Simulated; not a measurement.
LaOF (started from an entry of an open crystallographic database), relaxed with r2SCAN in a plane-wave code. The symmetry is R-3m (No. 166, trigonal); a = 4.050 Å, c = 20.215 Å in the conventional setting, 15.95 Å³ an atom. Around La lie 4 O at 2.41–2.42 Å and 4 F at 2.58–2.60 Å; around O lie 4 La at 2.41–2.42 Å; around F lie 4 La at 2.58–2.60 Å.

The axes x, y and z are those of this cell:
```xyz
6
Lattice="2.0248 1.1690 6.7382 -2.0248 1.1690 6.7382 0.0000 -2.3380 6.7382" Properties=species:S:1:pos:R:3 pbc="T T T"
La    0.0000    0.0000    5.2181
La    0.0000    0.0000   14.9965
O     0.0000    0.0000    7.6258
O     0.0000    0.0000   12.5888
F     0.0000    0.0000    2.6142
F     0.0000    0.0000   17.6004
```

Unstrained: The PBE gap is direct at Γ–S₀ (0.97 of the way from Γ): 4.249 eV. With r2SCAN the gap is 4.666 eV and direct, at Γ–S₀ (0.97 of the way from Γ). HSE06 gives a direct gap of 5.852 eV at Γ–S₀ (0.97 of the way from Γ). Meshes: PBE 8×8×8, r2SCAN 8×8×8, HSE06 4×4×4. Strains are changes of length per length. After each strain the atoms were relaxed again with r2SCAN in this cell and within any symmetry left, so distortions that break it or need a larger cell weren't tested; points keep the names that they have in the unstrained zone. Spin-unpolarised throughout; all numbers are computed.

(1) Apply isotropic +0.71 % on every length. How far does the gap move, against the unstrained cell?

(2) Apply uniaxial +3.68 % along y, other directions held. How far does the gap move, against the unstrained cell?

Results:

(1) PBE: the gap goes from 4.249 to 4.221 eV (-0.028 eV). r2SCAN: the gap goes from 4.666 to 4.641 eV (-0.025 eV). HSE06: the gap goes from 5.852 to 5.831 eV (-0.021 eV). The r2SCAN energy rises by 2.6 meV an atom.

(2) PBE: the gap goes from 4.249 to 4.197 eV (-0.052 eV); least and direct gap lie within 0.04 eV, so its kind isn't settled. r2SCAN: the gap goes from 4.666 to 4.618 eV (-0.048 eV); least and direct gap lie within 0.04 eV, so its kind isn't settled. HSE06: the gap goes from 5.852 to 5.809 eV (-0.043 eV); least and direct gap lie within 0.04 eV, so its kind isn't settled. The r2SCAN energy rises by 12.1 meV an atom.

Spin-orbit coupling is left out.

Where an edge lies off the special points, it is a point of the mesh or the k point where a search put PBE's edge or least direct gap, reused for the other functionals, whose own edges may lie a little apart.

Wall time of the runs with 6 atoms in the input: PBE single point (3 runs), 4 to 9 s each; r2SCAN single point (3 runs), 11 to 28 s each; HSE06 single point (3 runs), 1.7 to 2.4 min each. They ran on 4 threads of Arm Neoverse V1. Launch command: `dft run input.yaml --threads 4 --pin off --max-ram 4608MiB --backend cpu --events-out ev --progress --plain --runs-dir out`. This isn't a like-for-like benchmark. The hosts were shared with other jobs. The program was a development build.
